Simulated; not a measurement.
A crystal relaxed with r2SCAN has space group R-3:H (No. 148) and a = 7.874 Å, c = 7.996 Å.

```
atom  site       x       y       z
  Xx    3b  0.0000  0.0000  0.5000
  Br    3a  0.0000  0.0000  0.0000
   F   18f  0.5474  0.8292  0.5288
```

With r2SCAN the gap is 4.33 eV and direct, at L. With HSE06 the gap is 5.26 eV and direct, at L. With PBE the gap is 4.10 eV and direct, at L. Meshes: r2SCAN 6×6×6, HSE06 4×4×4, PBE 6×6×6. r2SCAN's ε∞ is 2.4 along all three axes, to this precision.

Question: Which element is Xx?
A. Rb
B. Na
C. K
D. Cs

Answer: D. Xx is Cs: an 8-atom cell of CsBrF6 started from a crystallographic database. Around Cs lie 12 F at 3.13–3.27 Å; around Br lie 6 F at 1.88 Å; around F lie 1 Br at 1.88 Å and 2 Cs at 3.13–3.27 Å.

No spin polarisation and no zero-point or thermal motion.

The runs are scalar-relativistic, without spin-orbit coupling.

The meshes of the hybrids are coarse, so their gaps aren't converged to the digits shown.

For a response run the program warns that the ground state's bands aren't all converged, so ε∞ carries an extra error.

Run times: 7 timed runs behind this (inputs of 8 atoms) took 6.8 to 55 s of wall time each (median 39 s), on 2 threads of AMD EPYC 7R13 (Zen 3), plus one NVIDIA H100 GPU for 3 of the runs. The hosts were shared, and the program was a development build.
